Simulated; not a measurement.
# How far is PAW off for ZrH?

```
CELL_PARAMETERS angstrom
3.24279 0.00000 0.00000
0.00000 3.24279 0.00000
0.00000 0.00000 4.94800
ATOMIC_POSITIONS crystal
Zr 0.00000 0.50000 0.00000
Zr 0.50000 0.00000 0.50000
H 0.00000 0.00000 0.75000
H 0.00000 0.00000 0.25000
```

Atom numbers follow the list: Zr1, Zr2, H3, H4.

The cell is COD entry 1540981, as deposited and not checked against the literature; nothing was relaxed.

Methods: DFT, PBE, PAW with the program's default frozen-core files, scalar-relativistic; DFT, PBE, all-electron LAPW, scalar-relativistic.

For PAW: a Γ-centred 9×9×6 k mesh, Fermi–Dirac smearing of 0.02 eV, cutoff 420 eV, no spin polarisation. LAPW targets a basis error of 0.5 meV/atom. The runs share mesh, smearing and spin set-up. Plane-wave (PAW) pressures include the program's estimate of the Pulay term.

Stress and pressure are positive in compression.

Levels count from the Fermi level.

PAW results:

```tsv
quantity	PAW
pressure (GPa)	1.05
stress xx (GPa)	0.58
stress zz (GPa)	2.00
highest filled level at Z (eV)	-1.734
lowest empty level at Z (eV)	0.044
highest filled level at Γ (eV)	-2.890
lowest empty level at Γ (eV)	0.059
highest filled level at M (eV)	-1.866
lowest empty level at M (eV)	2.836
```

(1) What does full-potential LAPW give for the same quantities?

## Answers

(1) 
```csv
quantity,LAPW
pressure (GPa),1.07
stress xx (GPa),0.60
stress zz (GPa),2.02
highest filled level at Z (eV),-1.734
lowest empty level at Z (eV),0.045
highest filled level at Γ (eV),-2.890
lowest empty level at Γ (eV),0.059
highest filled level at M (eV),-1.866
lowest empty level at M (eV),2.835
```

Cost: of two timed runs behind this (inputs of 4 atoms), the shorter needed 36 s of wall time and the longer 50 s, on one thread of Arm Neoverse V1. Launch command: `dft run input.yaml --threads 1 --pin off --max-ram 3072MiB --backend cpu --events-out ev --progress --plain --runs-dir out`. The hosts were shared with other jobs. The program was a development build.
